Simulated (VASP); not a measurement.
Runs of VASP 6.6.1 on MnH2O2 (Pyrochroite). Symmetry: P-3m1, No. 164, trigonal system. Conventional cell: a = 3.250 Å, b = 3.250 Å, c = 4.480 Å, α = 90.00°, β = 90.00°, γ = 120.00°. Mn (site symmetry -3m) has 6 O at 2.13 Å as nearest neighbours. Around O (site symmetry 3m) lie 1 H at 0.99 Å. Around H (site symmetry 3m) lie 1 O at 0.99 Å. 

```csv
task,level,potentials or basis,spin,U,cell,smearing,other keys,gap on the mesh (eV),pressure (GPa),moment (μB),largest force (eV/Å)
hyperfine couplings,PBEsol,"VASP PAW PBE potentials, release 64 (Mn_pv, O, H)","collinear, ferromagnetic start",-,as given,tetrahedron,ISMEAR = -5; SIGMA = 0.005,(c),(b),5.00,0.82
Berry-phase polarisation,optB88-vdW,"VASP PAW PBE potentials, release 64 (Mn_pv, O, H)","collinear, ferromagnetic start",-,cell strained at random at fixed volume,fermi-dirac 0.05 eV,-,-,-,5.00,-
optical spectrum,LDA+U,"VASP PAW LDA potentials, release 64 (Mn_pv, O, H)","collinear, ferromagnetic start",Mn d U = 7 eV,volume scaled by 0.92,tetrahedron,-,1.91,20.5,5.00,1.22
optical spectrum,PBEsol+D4+U,"VASP PAW PBE potentials, release 54 (Mn_pv, O, H)","collinear, random start",Mn d U = 6 eV,as given,gaussian 0.1 eV,-,1.66,(a),5.00,1.24
```

Alike in all rows: k mesh 9 × 9 × 6; cutoff (eV) 520.

Problem. Fill in the values left out.

Solution. (a) 7.7; (b) 6.5; (c) 0.12.

Caveats: a cell with one magnetic atom can't hold antiferromagnetic order, which such compounds often take; the PAW data sets were made with another functional, which shifts forces and pressure a little (some runs); an odd mesh through Γ misses points on the zone boundary, where band edges often lie (some runs); spectra need much finer meshes, so this one isn't converged (some runs); independent-particle spectra lack excitons (some runs).

Runs at the PBE level aren't shown here.

Cost: 4 timed runs behind this (inputs of 5 atoms) took 48 s to 2.2 min of wall time each, on one MPI rank of Intel Xeon 6975P-C (Granite Rapids). Launch command: `mpirun -np 1 vasp_std > vasp.out`. The hosts were shared with other jobs, which can slow a run.
